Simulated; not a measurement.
**TiRh3: properties at the relaxed cell**

One table from this session's results is given with a row withheld; the runs are named, their logs left out.

Method: DFT PBE, scalar-relativistic, plane waves, PAW.

1 further run of the same task is left out (set aside as unsound or not needed).

**The structure to begin with**

Symmetry: Pm-3m, No. 221, cubic system. The conventional cell has a = 3.848 Å, b = 3.848 Å, c = 3.848 Å, α = 90.00°, β = 90.00°, γ = 90.00°. Ti (site symmetry m-3m) is surrounded by 12 Rh at 2.72 Å. Around Rh (site symmetry 4/mmm) lie 4 Ti at 2.72 Å and 8 Rh at 2.72 Å.

Coordinates:

```
CELL_PARAMETERS angstrom
3.84840 0.00000 0.00000
0.00000 3.84840 0.00000
0.00000 0.00000 3.84840
ATOMIC_POSITIONS crystal
Ti 0.00000 0.00000 0.00000
Rh 0.00000 0.50000 0.50000
Rh 0.50000 0.00000 0.50000
Rh 0.50000 0.50000 0.00000
```

This cell was relaxed beforehand with the same method: volume 14.25 Å³/atom, gap on the mesh none (metal).

The first run:

Contents of input.yaml:

```yaml
crystal:
  lattice:
    - [3.8484042332, 0.0, 0.0]
    - [0.0, 3.8484042332, 0.0]
    - [0.0, 0.0, 3.8484042332]
  atoms:
    - { symbol: Ti, position: [0.0, 0.0, 0.0] }
    - { symbol: Rh, position: [0.0, 0.5, 0.5] }
    - { symbol: Rh, position: [0.5, 0.0, 0.5] }
    - { symbol: Rh, position: [0.5, 0.5, 0.0] }
basis:
  ecutwfc: 420
kpoints:
  mp_grid: { grid: [12, 12, 12] }
  band_path:
    path:
      - [[0.0, 0.0, 0.0], [0.0, 0.5, 0.0], [0.5, 0.5, 0.0], [0.0, 0.0, 0.0], [0.5, 0.5, 0.5], [0.0, 0.5, 0.0]]
      - [[0.5, 0.5, 0.5], [0.5, 0.5, 0.0]]
    npoints: 14
hamiltonian:
  xc: pbe
scf:
  occupations: { method: gaussian, width: 0.1 }
output:
  forces: true
  stress: true
  eigenvalues: true
  populations: true
  dos: { projected: true, de: 0.02, nscf_kmesh: { grid: [18, 18, 18] } }
  bader: true
```

Steps of the session up to this table: Bands, states and charges; The same geometry with r2SCAN; The same geometry with PBE with spin-orbit coupling; The same geometry with LDA.

One table of the session follows, with a row left open; its other results are not shown here.

```
                       level  pressure (GPa)
                         PBE             0.0
                      r2SCAN            -5.2
PBE with spin-orbit coupling               ?
                         LDA           -14.8
```

Estimate the missing values for PBE with spin-orbit coupling.

**Answer.** pressure (GPa): 0.1. In the column «pressure (GPa)» it is the highest.

All at the geometry relaxed with the first. The spin-orbit run may use another mesh or path, so its gap and time are not quite like for like.

Wall times with 4 atoms in the input, where recorded: LDA single point, 26 s; PBE cell relaxation, 27 s; PBE single point, 34 s; r2SCAN single point, 37 s; PBE single point with spin-orbit coupling, 72 s. They ran on one thread of Intel Xeon Platinum 8559C (Emerald Rapids), where recorded. This isn't a like-for-like benchmark. Some hosts were shared, so the times are rough. The program was a development build.
